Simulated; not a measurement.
# NiPt (R-3m): a run that goes wrong, beside a sound one

Two runs on NiPt: the first has a flaw, the second is sound.

All numbers are computed with an electronic-structure code; they aren't measurements. Logs are shortened: lines on timing, memory, paths and dates and some standing lists are left out, and cuts for length are marked.

## Step 1: The structure

The structure is trigonal, space group R-3m (No. 166). The conventional cell has a = 2.707 Å, b = 2.707 Å, c = 12.689 Å, α = 90.00°, β = 90.00°, γ = 120.00°. Around Pt (site symmetry -3m) lie 6 Ni at 2.63 Å and 6 Pt at 2.71 Å. Ni (site symmetry -3m) has 6 Pt at 2.63 Å and 6 Ni at 2.71 Å as nearest neighbours.

The cell comes from a database or a generator and needn't be the stable form of this composition.

## Step 2: A run with an altered input

input.yaml reads:

```yaml
crystal:
  lattice:
    - [1.3535998424, 0.7815012334, 4.2296453483]
    - [-1.3535998424, 0.7815012334, 4.2296453483]
    - [0.0, -1.5630024668, 4.2296453483]
  atoms:
    - { symbol: Pt, position: [0.5, 0.5, 0.5], spin: 2.0 }
    - { symbol: Ni, position: [0.0, 0.0, 0.0], spin: 1.0 }
hamiltonian:
  xc: pbesol
  pseudopotentials: { kind: paw }
kpoints:
  mp_grid: { grid: [11, 11, 11] }
  band_path:
    path:
      - [[0.0, 0.0, 0.0], [0.5, 0.0, 0.0], [0.5, 0.1894260331, -0.1894260331]]
      - [[0.8105739669, 0.5, 0.1894260331], [0.5, 0.5, 0.5], [0.0, 0.0, 0.0], [0.3447130166, 0.0, -0.3447130166]]
      - [[0.6552869834, 0.3447130166, 0.0], [0.5, 0.5, 0.0], [0.6552869834, 0.6552869834, 0.1894260331], [0.5, 0.5, 0.5]]
      - [[0.5, 0.0, 0.0], [0.8105739669, 0.3447130166, 0.3447130166]]
    npoints: 14
scf:
  occupations: { method: fermi_dirac, width: 0.05 }
  n_extra_bands: 6
  max_iter: 60
output:
  forces: true
  stress: true
  eigenvalues: true
  fatbands: false
```

Potentials or basis: built-in PAW.

Launch:

```
dft run input.yaml --threads 2 --pin off --max-ram 5632MiB --backend cpu --events-out ev --progress --plain --runs-dir out
```

Output:

```text
Error: inconsistent input (magnetization.spin_polarized): false but per-atom `spin:`, `per_species`, `initial_magnetization`, `magnetic_field`, or `spin_locking` is set
```

Wall time 0.05 s (2 threads of AMD EPYC 7R13 (Zen 3), shared host); peak memory 0.039 GiB.

The input was rejected before any iteration. The input was made wrong on purpose: a moment without spin polarisation (magnetization = left out; crystal.atoms[0].spin = 2).

## Step 3: Band structure, PBEsol, collinear spin, ferromagnetic start

input.yaml: that of step 2 with these lines changed.

```diff
@@ -6,3 +6,3 @@
   atoms:
-    - { symbol: Pt, position: [0.5, 0.5, 0.5], spin: 2.0 }
+    - { symbol: Pt, position: [0.5, 0.5, 0.5] }
     - { symbol: Ni, position: [0.0, 0.0, 0.0], spin: 1.0 }
@@ -11,2 +11,4 @@
   pseudopotentials: { kind: paw }
+magnetization:
+  spin_polarized: true
 kpoints:
@@ -23,3 +25,2 @@
   n_extra_bands: 6
-  max_iter: 60
 output:
@@ -28,2 +29,2 @@
   eigenvalues: true
-  fatbands: false
+  fatbands: true
```

Potentials or basis: built-in PAW.

Launch:

```
dft run input.yaml --threads 2 --pin off --max-ram 5632MiB --backend cpu --events-out ev --progress --plain --runs-dir out
```

Wall time 10 s (2 threads of AMD EPYC 7R13 (Zen 3), shared host); peak memory 0.48 GiB.

It converged, with:

```yaml
Free_energy: -18188.8802 eV
Pressure: -7.2 GPa
Band_gap_on_the_k_mesh: none (metal or under the smearing width)
Net_moment: 1.03 μB per cell
Absolute_moment: 1.13 μB per cell
Site_moments: Pt +0.25; Ni +0.83 μB
```

Stress tensor (GPa, compression positive):
```
-7.37  0.00  0.00
 0.00 -7.37  0.00
 0.00  0.00 -6.94
```

Levels at the corners of the path, in eV from the Fermi level:
Spin up:
| point | band 16 | band 17 | band 18 | band 19 | band 20 | band 21 |
| --- | --- | --- | --- | --- | --- | --- |
| Γ | -1.35 | -1.35 | -0.34 | -0.34 | -0.07 | 6.26 |
| L | -1.77 | -0.82 | 0.29 | 1.44 | 3.43 | 6.84 |
| B1 | -1.48 | -0.79 | -0.48 | 4.16 | 4.48 | 5.97 |
| B | -1.48 | -0.79 | -0.48 | 4.16 | 4.48 | 5.97 |
| Z | -2.04 | -1.46 | -1.46 | -1.35 | -1.35 | 12.79 |
| Γ | -1.35 | -1.35 | -0.34 | -0.34 | -0.07 | 6.26 |
| X | -1.35 | -0.88 | -0.54 | 4.23 | 4.26 | 6.05 |
| Q | -1.35 | -0.88 | -0.54 | 4.23 | 4.26 | 6.05 |
| F | -0.58 | -0.33 | -0.07 | 0.34 | 1.93 | 5.48 |
| P1 | -0.83 | -0.58 | 0.25 | 0.93 | 1.62 | 5.39 |
| Z | -2.04 | -1.46 | -1.46 | -1.35 | -1.35 | 12.79 |
| L | -1.77 | -0.82 | 0.29 | 1.44 | 3.43 | 6.84 |
| P | -0.83 | -0.58 | 0.25 | 0.93 | 1.62 | 5.39 |
Spin down:
```csv
point,band 15,band 16,band 17,band 18,band 19,band 20
Γ,-1.73,-0.73,-0.73,-0.07,0.33,0.33
L,-1.68,-0.90,0.06,0.46,1.93,3.54
B1,-0.91,-0.89,-0.01,0.18,4.38,4.68
B,-0.91,-0.89,-0.01,0.18,4.38,4.68
Z,-1.20,-1.20,-1.17,-1.17,-0.61,-0.61
Γ,-1.73,-0.73,-0.73,-0.07,0.33,0.33
X,-0.99,-0.76,-0.10,0.14,4.44,4.46
Q,-0.99,-0.76,-0.10,0.14,4.44,4.46
F,0.00,0.16,0.26,0.59,0.65,1.94
P1,-0.20,-0.03,0.10,0.46,1.26,1.81
Z,-1.20,-1.20,-1.17,-1.17,-0.61,-0.61
L,-1.68,-0.90,0.06,0.46,1.93,3.54
P,-0.20,-0.03,0.10,0.46,1.26,1.81
```

Caveat: spin-orbit coupling is left out, which moves the levels of the heavy elements; the PAW data sets come from PBE, with cores solved anew for the run's functional, which leaves a small shift of forces and pressure.
